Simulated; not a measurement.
Runs of the program on YSb. It takes space group Fm-3m (No. 225, cubic). Conventional cell: a = 6.190 Å, b = 6.190 Å, c = 6.190 Å, α = 90.00°, β = 90.00°, γ = 90.00°. Around Sb (site symmetry m-3m) lie 6 Y at 3.10 Å. Y (site symmetry m-3m) has 6 Sb at 3.10 Å as nearest neighbours.

```tsv
task	level	cell	k mesh	points for each segment of the path	atoms under strain	q mesh	mesh quality	gap on the mesh (eV)	pressure (GPa)	relaxed volume (Å³/atom)
band structure	HSE06	as given	4 × 4 × 4	4	-	-	coarse	none	-0.1	-
relaxation of cell and atoms	HSE03	relaxed	4 × 4 × 4	-	-	-	coarse	none	0.0	29.65
relaxation of cell and atoms	revPBE+D4	relaxed	8 × 8 × 8	-	-	-	not flagged	none	0.0	(c)
relaxation of cell and atoms	BLYP+D3(BJ)	relaxed	8 × 8 × 8	-	-	-	not flagged	-	0.0	28.58
relaxation of cell and atoms	HSE06	relaxed	4 × 4 × 4	-	-	-	coarse	none	0.0	29.61
band structure	HSEsol	as given	4 × 4 × 4	4	-	-	coarse	none	(b)	-
relaxation of cell and atoms	BLYP+D4	relaxed	8 × 8 × 8	-	-	-	not flagged	-	0.0	29.38
elastic constants	LDA	as given	6 × 6 × 6	-	relaxed	-	not flagged	none	(a)	-
relaxation of cell and atoms	RPBE+D4	relaxed	8 × 8 × 8	-	-	-	not flagged	none	0.0	28.78
relaxation of cell and atoms	revPBE+D3(BJ)	relaxed	8 × 8 × 8	-	-	-	not flagged	none	0.0	28.37
phonons	LDA	as given	6 × 6 × 6	8	-	2 × 2 × 2	not flagged	none	-	-
```

Alike in all rows: potentials or basis built-in PAW; no spin polarisation; cutoff (eV) 420; smearing fermi-dirac 0.05 eV.

Question: Fill in the values left out.

Answer: (a) -3.9; (b) -1.9; (c) 28.91.

Caveats: some runs use coarse meshes; the PAW data sets come from PBE, with cores solved anew for the run's functional, which leaves a small shift of forces and pressure; the plane-wave basis is chosen anew once the cell has moved, so the energies of steps on either side of that aren't comparable (some runs); pairwise dispersion overbinds metals, which lowers pressure and volume (some runs); spin-orbit coupling is left out, which moves the levels of the heavy elements (some runs); the thresholds are loose for stress (some runs); the cell is more than 3 GPa from zero pressure, which shifts response properties (some runs); elastic constants of metals need much finer meshes, so these are rough (some runs).

A k mesh can miss the band edges, and the runs leave out spin-orbit coupling on Sb, Y.

A gap of «none» marks a metal or a gap under the smearing width.

Runs at the PBE level aren't shown here.

Cost: 11 timed runs behind this took 3.1 to 72 s of wall time each (median 6.3 s), on 2 threads of various AMD EPYC, Arm Neoverse and Intel Xeon processors. Among them: BLYP+D4 cell relaxation (2 atoms), 3.1 s; BLYP+D3(BJ) cell relaxation (2 atoms), 3.7 s; RPBE+D4 cell relaxation (2 atoms), 4.1 s; HSE03 cell relaxation (2 atoms), 16 s; LDA phonon run, 19 s; HSEsol band structure (2 atoms), 72 s. Launch command: `dft run input.yaml --threads 2 --pin off --max-ram 5632MiB --backend cpu --events-out ev --progress --plain --runs-dir out`. Each time covers all that its run computed. The hosts were shared, and the program was a development build.
